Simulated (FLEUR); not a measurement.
## TlI under changes of volume

One of the cells (36.991 Å³/atom); the others are scaled copies at fixed shape and fractional positions:

```
Tl I
1.0
     4.19800    0.00000    0.00000
     0.00000    4.19800    0.00000
     0.00000    0.00000    4.19800
Tl I
1 1
Direct
  0.00000 0.00000 0.00000
  0.50000 0.50000 0.50000
```

```yaml
Program: FLEUR MaX-R8.1 (later development tree)
Functional: PBE
Potentials_or_basis: all-electron
Basis: FLAPW
Kmax: 3.8 1/bohr
k_mesh: 6 × 6 × 6
Occupations: fermi-dirac, width 0.05 eV
Spin: no spin polarisation
```

```tsv
volume (Å³/atom)	energy over the lowest point (meV/atom)	gap on the mesh (eV)
34.772	35.86	1.38
35.511	24.12	1.47
36.251	15.25	1.55
36.991	8.51	1.62
37.731	3.92	1.69
38.471	?	?
39.211	0.00	1.81
```

What does the run at 38.471 Å³/atom give?

Energy over the lowest point 1.10 meV/atom; gap on the mesh 1.75 eV.

Worked out: A Birch-Murnaghan fit of order 3 (a polynomial in V^(-2/3)) to the other rows has its minimum at 39.45 Å³/atom, just outside them, with B0 = V·E''(V) = 15.6 GPa and B' = 5.9. It gives 1.17 meV/atom at 38.471 Å³/atom, against the run's 1.10. A parabola through the other rows of the gap, of slope 3.1 eV per unit of ln V there, gives 1.75 eV, against the run's 1.75.

Energies are extrapolated to zero smearing.

Caveats: spin-orbit coupling is left out, which as a rule narrows the gap of such compounds by several tenths of an eV.

A mesh can miss the band edges.

Timing: 7 timed runs behind this (PBE equation of state; inputs of 2 atoms) took 42 to 45 s of wall time each (median 43 s), on one thread of Arm Neoverse V1. Launch command: `inpgen -f crystal.txt -profile fastHighL; fleur_MPI`. The hosts were shared, so the times are rough.
